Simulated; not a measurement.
## InGaP2 (R3m), stationary points along a deformation path

Level of theory: DFT PBEsol, scalar-relativistic, plane waves, PAW. The runs took a 420 eV cutoff, a Γ-centred 12×12×12 mesh and Gaussian smearing (0.05 eV). No spin polarisation. Energies are free energies at this smearing, counted from the undisturbed cell; pressure is positive in compression.

Zero of the scan (as given, not relaxed at this level; it stands at -2.6 GPa, and it needn't be the usual structure):

```yaml
crystal:
  lattice:
    - [2.02737, 1.17050, 6.63434]
    - [-2.02737, 1.17050, 6.63434]
    - [0.00000, -2.34101, 6.63434]
  atoms:
    - { symbol: In, position: [0.50025, 0.50025, 0.50025] }
    - { symbol: Ga, position: [0.00022, 0.00022, 0.00022] }
    - { symbol: P, position: [0.11958, 0.11958, 0.11958] }
    - { symbol: P, position: [0.62996, 0.62996, 0.62996] }
```

At fixed volume and fractional coordinates, lengths along (0.000, 0.000, 1.000) are scaled against those across it; ρ is that ratio over its starting value. V = 23.615 Å³/atom. Δσ is the stress along the axis less the mean stress across it (compression positive).

```csv
ρ,ΔE (meV/atom),Δσ (GPa),space group
0.800,412.8,41.69,R3m
0.850,206.6,27.90,R3m
0.920,50.4,12.78,R3m
0.960,11.6,5.89,R3m
1.000,0.0,0.02,R3m
1.050,15.0,-6.14,R3m
1.100,55.0,-11.24,R3m
1.200,185.6,-18.92,R3m
1.300,351.7,-22.48,R3m
```

Q: How does the stress give the slope of the energy, and where is the energy stationary?

A: Along the path d ln(length) is 2/3 d ln ρ on the axis and −1/3 d ln ρ across it, so dE/d ln ρ = −(2/3) V Δσ: the energy falls with ρ where Δσ is positive. Δσ vanishes or changes sign at ρ = 1.000 (R3m), a minimum at 0.0 meV/atom. Pairs of stationary points between two samples would go unseen, and could change a minimum read from distant neighbours into a maximum.

Q: Integrate that slope from ρ = 1 to 1.200 by the trapezoid rule.

A: With V/N in Å³ and 1 eV/Å³ = 160.2 GPa the slopes at ρ = 1.000, 1.050, 1.100, 1.200 are -2, 604, 1104, 1859 meV/atom per unit of ln ρ. The steps add 14.7 + 39.7 + 128.9 = 183.3 meV/atom, against 185.6 from the energies; the trapezoid rule misses the curvature of the slope within each step.

Forces appear on the atoms along this scan, and letting them relax would lower the energy and soften the response. The gap closes along the scan, which can put kinks into the curve.

Cost: 9 runs of about 3.9 core-minutes in all, on Intel Xeon Platinum 8488C (Sapphire Rapids) (shared hosts).